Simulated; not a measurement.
The system is NiSb2 (Nisbite).

```
Sb Ni
1.0
     5.18230    0.00000    0.00000
     0.00000    6.31680    0.00000
     0.00000    0.00000    3.84030
Sb Ni
4 2
Direct
  0.28110 0.85930 0.50000
  0.71890 0.14070 0.50000
  0.78110 0.64070 0.00000
  0.21890 0.35930 0.00000
  0.50000 0.50000 0.50000
  0.00000 0.00000 0.00000
```

| Item | Value |
| --- | --- |
| Program | unnamed code |
| Task | single point |
| Functional | PBE |
| Potentials or basis | built-in PAW |
| Cutoff | 420 eV (not typed: the program's choice for these potentials) |
| k mesh | 5 × 4 × 7 |
| Occupations | fermi-dirac, width 0.05 eV |
| Spin | collinear spin, ferromagnetic start |
| Starting moments | [0.0, 0.0, 0.0, 0.0, 1.0, 1.0] μB |

On this cell: pressure 3.0 GPa; largest force 0.064 eV/Å; net moment 0.00 μB per cell; band gap on the k mesh none (metal or under the smearing width).

The same run follows on a disturbed copy (atoms moved at random, drawn with an rms of 0.05 Å):

```
Sb Ni
1.0
     5.18230    0.00000    0.00000
     0.00000    6.31680    0.00000
     0.00000    0.00000    3.84030
Sb Ni
4 2
Direct
  0.29032 0.85739 0.50411
  0.71923 0.13872 0.49233
  0.78018 0.63793 0.00334
  0.22521 0.35968 0.98932
  0.50538 0.49721 0.49574
  0.99527 0.00160 0.99712
```

Question: What does the disturbed cell give?

Answer: The energy (extrapolated to zero smearing) moves by +5.0 meV/atom; pressure 3.2 GPa; largest force 0.452 eV/Å; net moment 0.00 μB per cell; band gap on the k mesh none (metal or under the smearing width).

Forces in eV/Å, atoms in the order of the input:
```
Sb  -0.438  0.011 -0.111
Sb   0.136  0.133  0.087
Sb   0.222  0.187 -0.149
Sb  -0.169 -0.171  0.145
Ni  -0.112  0.040  0.033
Ni   0.361 -0.200 -0.004
```

Stress tensor (GPa, compression positive):
```
 3.38  0.29 -0.64
 0.29  2.84 -0.05
-0.64 -0.05  3.26
```

Caveats: the starting moments weren't kept.

Timing: of two timed runs behind this (PBE single point; inputs of 6 atoms), the shorter took 18 s of wall time and the longer 74 s, on 2 threads of AMD EPYC 7B13 (Zen 3). Launch command: `dft run input.yaml --threads 2 --pin off --max-ram 5120MiB --backend cpu --events-out ev --progress --plain --runs-dir out`. The hosts were shared, so the times are rough. The program was a development build.
